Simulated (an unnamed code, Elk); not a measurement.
**Core levels of CdO**

```
Cd O
1.0
     0.00000    2.34815    2.34815
     2.34815    0.00000    2.34815
     2.34815    2.34815    0.00000
Cd O
1 1
Direct
  0.00000 0.00000 0.00000
  0.50000 0.50000 0.50000
```

Atoms are numbered in the order listed.

The conventional cell has a = 4.696 Å, b = 4.696 Å, c = 4.696 Å, α = 90.00°, β = 90.00°, γ = 90.00°. Around Cd (atom 1) lie 6 O at 2.35 Å. O (atom 2) is surrounded by 6 Cd at 2.35 Å.

The geometry is COD entry 9006671, unchecked; take it as a test cell.

Computed with DFT, PBE, all-electron APW+lo, Dirac cores, scalar-relativistic bands (Elk 11.2.3 with local patches).

Numerical set-up: a Γ-centred 10×10×10 k mesh, Fermi–Dirac smearing of 0.0272 eV, R·Kmax = 8 on the mean sphere radius, lmax = 10, no spin polarisation; the unnamed code's LAPW agrees with Elk's plain run of this crystal in finding no gap (where the two part, Elk's levels and gaps are left out).

Levels are Kohn–Sham eigenvalues in eV below the Fermi level. Cores are solved by the Dirac equation on point nuclei, without Breit or QED terms; the bands are scalar-relativistic. These are initial-state values: measured binding energies are usually larger (except deep s levels of the heaviest atoms), while splittings and shifts carry over better.

Cd1 (sphere radius 2.41 bohr, 46.20 e inside): 1s 26504.6, 2s 3929.2, 2p1/2 3657.5, 2p3/2 3465.0, 3s 727.92, 3p1/2 619.02, 3p3/2 584.65, 3d3/2 391.99, 3d5/2 385.01, 4s 100.48

(1) List the core levels of O2.

(2) What are the spin–orbit splittings of the core shells of Cd1?

Shifts from these values (positive: deeper below the Fermi level) under changes of the run:

```tsv
change	Cd1 1s (eV)	Cd1 4s (eV)	O2 1s (eV)
volume scaled by 1.06	+0.02	-0.02	-0.06
volume scaled by 0.9405	0.00	+0.05	+0.08
functional revPBE	+1.09	+0.03	+0.32
functional AM05	-30.20	-0.22	-3.20
volume scaled by 1.03	+0.01	-0.01	-0.03
volume scaled by 0.97	0.00	+0.02	+0.04
```

Results:

(1) 1s 504.78.

(2) 2p 192.5 eV, 3p 34.4 eV, 3d 7.0 eV.

Wall time with 2 atoms in the input: unnamed code, 17 s, on one thread of Arm Neoverse N1 or Arm Neoverse V1 (where recorded). Some hosts were shared, and the unnamed code was a development build.
